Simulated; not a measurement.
**11B NMR of the central transition in BH₃O₃**

Cell: a Materials Project structure (computed, not necessarily an observed phase), atoms as given.

```
B H O
1.0
     6.89331    0.00000    0.00000
    -3.44666    5.96979    0.00000
     0.00000    0.00000    8.96752
B H O
6 18 18
Cartesian
  -0.9263 3.8470 2.6421
  0.3481 4.8485 5.6312
  0.5782 3.2441 8.6204
  2.5081 1.8542 2.7731
  3.7983 2.8706 5.7623
  4.0335 1.2450 8.7514
  -2.3125 4.7140 5.7457
  -2.1352 5.4448 2.7058
  -0.6293 4.8502 8.6920
  -0.4391 2.9997 5.7028
  -0.2011 1.3982 8.6841
  0.5204 1.6101 2.7565
  1.0684 4.0896 2.7136
  1.7921 5.6154 8.7349
  1.8069 2.6204 5.7247
  2.3363 5.0965 5.6950
  2.0431 1.0050 8.6580
  2.5657 3.4936 8.6367
  2.5849 0.4752 5.6476
  3.2954 3.6979 2.6796
  3.7205 0.2547 2.7355
  4.8125 3.0947 8.7139
  5.0014 1.2669 5.6688
  5.1893 2.0010 2.6584
  -2.1490 4.4531 2.6320
  -0.8762 5.4532 5.6137
  -0.8379 2.4843 2.6245
  -0.6453 3.8544 8.6700
  0.2140 4.6015 2.6917
  0.4313 3.4837 5.6809
  0.6646 1.8822 8.6104
  1.3720 1.0993 2.8155
  1.4843 5.6043 5.6212
  1.7141 4.0020 8.6028
  2.4268 3.2183 2.7387
  2.6614 2.1110 5.7340
  2.8928 0.4925 8.7170
  3.7127 4.2319 5.8047
  3.7344 1.2493 2.7449
  3.9442 2.6094 8.7232
  5.0204 2.2590 5.7278
  5.2553 0.6386 8.7938
```

Atom numbers follow the list; atoms alike are taken as one site, whose name carries the number of the first.

Method: Kohn–Sham DFT, r2SCAN, plane waves and PAW, scalar-relativistic, 500 eV cutoff, Γ-centred 4×4×3 k-points, Fermi–Dirac smearing 0.02 eV.

11B has I = 3/2 and Q = 40.59 mb (Pyykkö 2018); at 7.05 T its Larmor frequency is ν₀ = 96.3 MHz. Only the quadrupole interaction is simulated: positions count from each site's isotropic chemical shift, and J coupling is left out, as are shift anisotropy and dipolar coupling, which fast spinning averages.

Problem. Simulate the second-order pattern (fast magic-angle spinning, Gaussian broadening 0.1 kHz) of site B (3 O at 1.36–1.37 Å).

Solution. The calculation gives C_Q = 2.42 MHz and η = 0.02, so ν_Q = 1.21 MHz and the centre of gravity lies at -15.8 ppm (-1.52 kHz).

offset (kHz), height and a bar:
```
   -3.943          0 
   -3.786          3 #
   -3.630          5 ##
   -3.473          6 ##
   -3.316          6 ##
   -3.160          6 ##
   -3.003          6 ##
   -2.847          6 ##
   -2.690          7 ##
   -2.534          8 ###
   -2.377         76 #######################
   -2.221         64 ###################
   -2.064         47 ##############
   -1.908         42 #############
   -1.751         40 ############
   -1.595         39 ############
   -1.438         39 ############
   -1.281         40 ############
   -1.125         43 #############
   -0.968         49 ###############
   -0.812         60 ##################
   -0.655        100 ##############################
   -0.499         59 ##################
   -0.342          0
```

At B V_zz stands upright on the plane through its three neighbours (within 1°).

Run time: the run behind this (42 atoms in its input) took 58 s of wall time on one thread of Intel Xeon 6975P-C (Granite Rapids). The command was `dft run input.yaml --threads 1 --pin off --max-ram 2560MiB --backend cpu --events-out ev --progress --plain --runs-dir out`. The host was shared, so the time is rough. The program was a development build.
